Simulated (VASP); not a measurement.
# CaF2 (Fluorite) (Fm-3m) in VASP: a series of runs, part 2 of 2

VASP 6.6.1.

## Step 4: Relaxation of cell and atoms, PBEsol

The input, INCAR:

```
  PREC = Accurate
  ENCUT = 600
  EDIFF = 1E-6
  ISMEAR = 0
  SIGMA = 0.03
  LREAL = False
  LASPH = True
  NELM = 80
  ALGO = Normal
  ISIF = 3
  LWAVE = False
  LCHARG = False
  GGA = PS
  IBRION = 2
  NSW = 90
  EDIFFG = -0.01
```

The input, KPOINTS:

```
regular mesh
0
Gamma
  8 8 8
```

The input, POSCAR:

```
CaF2
1.0
    0.0000000000      2.7310000000      2.7310000000
    2.7310000000      0.0000000000      2.7310000000
    2.7310000000      2.7310000000      0.0000000000
Ca F
1 2
Direct
    0.0000000000      0.0000000000      0.0000000000
    0.2500000000      0.2500000000      0.2500000000
    0.7500000000      0.7500000000      0.7500000000
```

Launch:

```console
cat potpaw_PBE.64/Ca_sv/POTCAR potpaw_PBE.64/F/POTCAR > POTCAR
mpirun -np 1 vasp_std > vasp.out
```

It took 20 s on 1 thread of Intel Xeon 6975P-C (Granite Rapids), shared host; peak memory 0.19 GiB.

Results (log left out):

```
Free energy                            : -17.9070 eV
Relaxed volume                         : 13.30 Å³/atom
Relaxed cell                           : a = 3.836 Å, b = 3.836 Å, c = 3.836 Å, α = 60.00°, β = 60.00°, γ = 60.00°
Space group after relaxing (to 0.05 Å) : Fm-3m (No. 225)
Energy gained by relaxing              : 1.5 meV/atom
Ionic steps                            : 2
Pressure after relaxing                : 0.0 GPa
Band gap on the k mesh                 : 7.21 eV, indirect (least direct gap 7.47 eV)
```

Step by step:
| step | energy change (eV) | largest force (eV/Å) | pressure (GPa) | volume (Å³) |
| --- | --- | --- | --- | --- |
| 1 | 0.0000 | 0.0000 | -1.67 | 40.74 |
| 2 | -0.0045 | 0.0000 | 0.00 | 39.91 |

Final structure:
```xyz
3
Lattice="0.0000 2.7123 2.7123 2.7123 0.0000 2.7123 2.7123 2.7123 0.0000" Properties=species:S:1:pos:R:3 pbc="T T T"
Ca    5.4246    2.7123    2.7123
F     1.3562    1.3562    1.3562
F     4.0685    4.0685    4.0685
```

Levels at points of the mesh, in eV from the valence-band top:
| k point | band 8 | band 9 | band 10 | band 11 | band 12 | band 13 | band 14 | band 15 | band 16 |
| --- | --- | --- | --- | --- | --- | --- | --- | --- | --- |
| (0.00, 0.00, 0.00) | -2.21 | -2.21 | -0.26 | -0.26 | -0.26 | 7.21 | 9.20 | 9.20 | 11.39 |
| (0.50, 0.00, 0.00) | -1.59 | -1.34 | -1.28 | -0.86 | -0.86 | 9.44 | 9.44 | 9.84 | 10.64 |
| (0.50, 0.50, 0.00) | -1.70 | -1.70 | -0.38 | -0.38 | 0.00 | 8.07 | 9.59 | 10.18 | 11.00 |

Caveat: the PAW data sets were made with another functional, which shifts forces and pressure a little.

## Step 5: Relaxation of cell and atoms, PBEsol

This run uses another cell than the first one, of 13.30 Å³/atom, 0.980 times its volume.

Changes to INCAR since step 4:

```diff
@@ -2,3 +2,3 @@
   ENCUT = 600
-  EDIFF = 1E-6
+  EDIFF = 1E-7
   ISMEAR = 0
@@ -15,2 +15,2 @@
   NSW = 90
-  EDIFFG = -0.01
+  EDIFFG = -0.005
```

KPOINTS is that of step 4.

The input, POSCAR:

```
CaF2                                    
1.0
   -0.0000000000      2.7123156406      2.7123156406
    2.7123156406      0.0000000000      2.7123156406
    2.7123156406      2.7123156406      0.0000000000
  Ca              F             
     1     2
Direct
     0.0000000000000000    1.0000000000000000    1.0000000000000000
     0.2500000000000000    0.2500000000000000    0.2500000000000000
     0.7500000000000000    0.7500000000000000    0.7500000000000000
```

Launch:

```console
cat potpaw_PBE.64/Ca_sv/POTCAR potpaw_PBE.64/F/POTCAR > POTCAR
mpirun -np 1 vasp_std > vasp.out
```

It took 11 s on 1 thread of Intel Xeon 6975P-C (Granite Rapids), shared host; peak memory 0.18 GiB.

Results (log left out):

```
Free energy             : -17.9047 eV
Pressure after relaxing : 0.0 GPa
Band gap on the k mesh  : 7.21 eV, indirect (least direct gap 7.47 eV)
```

Final structure:
```cif
data_structure
_symmetry_space_group_name_H-M 'P 1'
_symmetry_Int_Tables_number 1
_cell_length_a 3.8358
_cell_length_b 3.8358
_cell_length_c 3.8358
_cell_angle_alpha 60.000
_cell_angle_beta 60.000
_cell_angle_gamma 60.000
_cell_volume 39.91
loop_
_atom_site_label
_atom_site_type_symbol
_atom_site_fract_x
_atom_site_fract_y
_atom_site_fract_z
_atom_site_occupancy
Ca1 Ca 0.00000 0.00000 0.00000 1
F1 F 0.25000 0.25000 0.25000 1
F2 F 0.75000 0.75000 0.75000 1
```

Levels at points of the mesh, in eV from the valence-band top:
```csv
k point,band 8,band 9,band 10,band 11,band 12,band 13,band 14,band 15,band 16
"(0.00, 0.00, 0.00)",-2.21,-2.21,-0.26,-0.26,-0.26,7.21,9.20,9.20,11.39
"(0.50, 0.00, 0.00)",-1.59,-1.34,-1.28,-0.86,-0.86,9.43,9.43,9.83,10.64
"(0.50, 0.50, 0.00)",-1.70,-1.70,-0.38,-0.38,0.00,8.07,9.59,10.18,11.00
```

Caveat: the relaxation stopped at its first step, so nothing moved; the PAW data sets were made with another functional, which shifts forces and pressure a little. A k mesh can miss the band edges.

## Step 6: Relaxation of the atoms, PBEsol (a relaxed cell with its volume scaled by 0.94)

The input, INCAR:

```
  PREC = Accurate
  ENCUT = 600
  EDIFF = 1E-7
  ISMEAR = 0
  SIGMA = 0.03
  LREAL = False
  LASPH = True
  NELM = 80
  ALGO = Fast
  ISIF = 2
  LWAVE = False
  LCHARG = False
  GGA = PS
  IBRION = 2
  NSW = 40
  EDIFFG = -0.01
```

KPOINTS is that of step 5.

The input, POSCAR:

```
CaF2                                    
1.0
    0.0000000000      2.6569467240      2.6569467240
    2.6569467240      0.0000000000      2.6569467240
    2.6569467240      2.6569467240      0.0000000000
  Ca              F             
     1     2
Direct
     0.0000000000000000    0.0000000000000000    0.0000000000000000
     0.2500000000000000    0.2500000000000000    0.2500000000000000
     0.7500000000000000    0.7500000000000000    0.7500000000000000
```

Potentials or basis: VASP PAW PBE potentials, release 64 (Ca_sv, F).

Launch:

```console
cat potpaw_PBE.64/Ca_sv/POTCAR potpaw_PBE.64/F/POTCAR > POTCAR
mpirun -np 1 vasp_std > vasp.out
```

Wall time 21 s (1 thread of Intel Xeon 6975P-C (Granite Rapids), shared host); peak memory 0.17 GiB.

Results (log left out):

```
Free energy             : -17.8533 eV
Pressure after relaxing : 6.3 GPa
Band gap on the k mesh  : 7.58 eV, indirect (least direct gap 7.85 eV)
```

Final structure:
```cif
data_structure
_symmetry_space_group_name_H-M 'P 1'
_symmetry_Int_Tables_number 1
_cell_length_a 3.7575
_cell_length_b 3.7575
_cell_length_c 3.7575
_cell_angle_alpha 60.000
_cell_angle_beta 60.000
_cell_angle_gamma 60.000
_cell_volume 37.51
loop_
_atom_site_label
_atom_site_type_symbol
_atom_site_fract_x
_atom_site_fract_y
_atom_site_fract_z
_atom_site_occupancy
Ca1 Ca 0.00000 0.00000 0.00000 1
F1 F 0.25000 0.25000 0.25000 1
F2 F 0.75000 0.75000 0.75000 1
```

Levels at points of the mesh, in eV from the valence-band top:
| k point | band 9 | band 10 | band 11 | band 12 | band 13 | band 14 | band 15 | band 16 |
| --- | --- | --- | --- | --- | --- | --- | --- | --- |
| (0.00, 0.00, 0.00) | -2.42 | -0.27 | -0.27 | -0.27 | 7.58 | 9.42 | 9.42 | 11.89 |
| (0.50, 0.00, 0.00) | -1.41 | -1.36 | -0.90 | -0.90 | 9.70 | 9.70 | 10.25 | 10.94 |
| (0.50, 0.50, 0.00) | -1.78 | -0.43 | -0.43 | 0.00 | 8.24 | 9.95 | 10.51 | 11.42 |

Caveat: the relaxation stopped at its first step, so nothing moved; the PAW data sets were made with another functional, which shifts forces and pressure a little. A k mesh can miss the band edges.

## Step 7: Summary

```tsv
task	level	cell	gap on the mesh (eV)	pressure (GPa)
relaxation of the atoms	PBE	atoms relaxed from: a relaxed cell with its volume scaled by 1.04	6.89	-2.8
relaxation of the atoms	PBE	atoms relaxed from: a relaxed cell with its volume scaled by 1.06	6.79	-4.0
relaxation of cell and atoms	PBEsol	relaxed	7.21	0.0
relaxation of the atoms	PBEsol	atoms relaxed from: a relaxed cell with its volume scaled by 0.94	7.58	6.3
```

Alike in all rows: potentials or basis VASP PAW PBE potentials, release 64 (Ca_sv, F); no spin polarisation; k mesh 8 × 8 × 8; cutoff (eV) 600; smearing gaussian 0.03 eV.

Caveats: the relaxation stopped at its first step, so nothing moved; the PAW data sets were made with another functional, which shifts forces and pressure a little (some runs).

Absolute energies hang on the potentials; compare differences alone.
